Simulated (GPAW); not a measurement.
Runs of GPAW 26.7.0 on EuO. It takes space group Fm-3m (No. 225, cubic). The conventional cell has a = 5.144 Å, b = 5.144 Å, c = 5.144 Å, α = 90.00°, β = 90.00°, γ = 90.00°. Around Eu (site symmetry m-3m) lie 6 O at 2.57 Å. O (site symmetry m-3m) is surrounded by 6 Eu at 2.57 Å. 

| task | level | potentials or basis | spin | cell | k mesh | maxiter | band path | band points | spin axis theta (degrees) | spin axis phi (degrees) | other keys | gap on the mesh (eV) | pressure (GPa) | moment (μB) |
| --- | --- | --- | --- | --- | --- | --- | --- | --- | --- | --- | --- | --- | --- | --- |
| single point | PBE | GPAW PAW data sets (gpaw-data 1.2.1), pw | collinear, ferromagnetic start | as given | 6 × 6 × 6 | 80 | - | - | - | - | several, not listed | none | (b) | 6.97 |
| single point | PBE | GPAW PAW data sets (gpaw-data 1.2.1), pw | collinear, ferromagnetic start | atoms moved at random, drawn with an rms of 0.05 Å | 9 × 9 × 9 | 150 | - | - | - | - | - | none | -3.4 | 6.98 |
| band structure | LDA | the program's PAW data sets (release 1.2.1) made for this functional, pw | collinear, ferromagnetic start, SOC | as given | 6 × 6 × 6 | 150 | GXWKGLUWLK,UX | 80 | 90 | 0 | - | - | -12.5 | 6.95 |
| band structure | r2SCAN | GPAW PAW data sets (gpaw-data 1.2.1), pw | collinear, ferromagnetic start, SOC | as given | 6 × 6 × 6 | 150 | GXWKGLUWLK,UX | 80 | 0 | 0 | - | - | (a) | 6.98 |

Alike in all rows: cutoff (eV) 800; smearing fermi-dirac 0.05 eV.

**Question.** Fill in the values left out.

**Answer.** (a) -5.0; (b) -3.9.

Caveats: one-centre terms of the f shell are cut off; a cell with one magnetic atom can't hold antiferromagnetic order, which such compounds often take; without U or exact exchange the f levels are misplaced, which can close gaps and shift moments and volumes; spin-orbit coupling is left out, which moves the levels of the heavy elements (some runs); spin-orbit coupling was added after a scalar SCF, so levels and gaps hold it while energy, forces, pressure and moments don't (some runs); this program's spin-orbit splittings come out too wide for heavy elements (some runs); the PAW data sets were made with another functional, which shifts forces and pressure a little (some runs).

A k mesh can miss the band edges, and rows without SOC leave out spin-orbit coupling on Eu.

A gap of «none» marks a metal or a gap under the smearing width.

Wall time of the runs with 2 atoms in the input: LDA band structure, 2.3 min; PBE single point (2 runs), 47 s to 12 min each; r2SCAN band structure, 6.9 min. They ran on one thread of Arm Neoverse V1 or Arm Neoverse V2. Each time covers all that its run computed. The hosts were shared with other jobs.
